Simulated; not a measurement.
# CsAu: frozen-core PAW against all-electron methods

```yaml
crystal:
  lattice:
    - [4.28285, 0.00000, 0.00000]
    - [0.00000, 4.28285, 0.00000]
    - [0.00000, 0.00000, 4.28285]
  atoms:
    - { symbol: Cs, position: [0.00000, 0.00000, 0.00000] }
    - { symbol: Au, position: [0.50000, 0.50000, 0.50000] }
```

Atoms are numbered in the order listed.

Structure from Materials Project entry mp-2667 (possibly hypothetical), not relaxed further.

Spin–orbit coupling is left out, though it moves levels of the heavy atoms by tenths of an eV or more.

Methods: DFT, LDA, PAW with the program's default frozen-core files, scalar-relativistic; DFT, LDA, all-electron PAW with datasets made for the crystal, scalar-relativistic; DFT, LDA, all-electron LAPW, scalar-relativistic.

For PAW: a Γ-centred 7×7×7 k mesh, Fermi–Dirac smearing of 0.02 eV, cutoff 420 eV, no spin polarisation; the PAW files were made with PBE, and the program remakes their frozen cores for this functional. The crystal-made all-electron datasets (AE datasets) take a cutoff of 240 eV at this cell. LAPW targets a basis error of 1 meV/atom. The runs share mesh, smearing and spin set-up. Plane-wave (PAW) pressures include the program's estimate of the Pulay term.

Stress and pressure are positive in compression.

Levels count from the top of the valence band.

| quantity | PAW | AE datasets | LAPW |
| --- | --- | --- | --- |
| pressure (GPa) | -2.31 | -2.31 | -2.31 |
| band gap (eV) | 0.913 | 0.915 | 0.915 |
| highest filled level at X (eV) | -0.867 | -0.866 | -0.866 |
| lowest empty level at X (eV) | 0.913 | 0.915 | 0.915 |
| highest filled level at M (eV) | -1.102 | -1.101 | -1.101 |
| lowest empty level at M (eV) | 3.512 | 3.513 | 3.513 |
| highest filled level at Γ (eV) | -1.989 | -1.988 | -1.988 |
| lowest empty level at Γ (eV) | 4.026 | 4.028 | 4.028 |

PAW's pressure differs from the LAPW value by about 0.01 GPa or less.

Run times: 3 timed runs behind this (inputs of 2 atoms) needed 12 to 13 s of wall time each, on one thread (processor not recorded). The program was a development build.
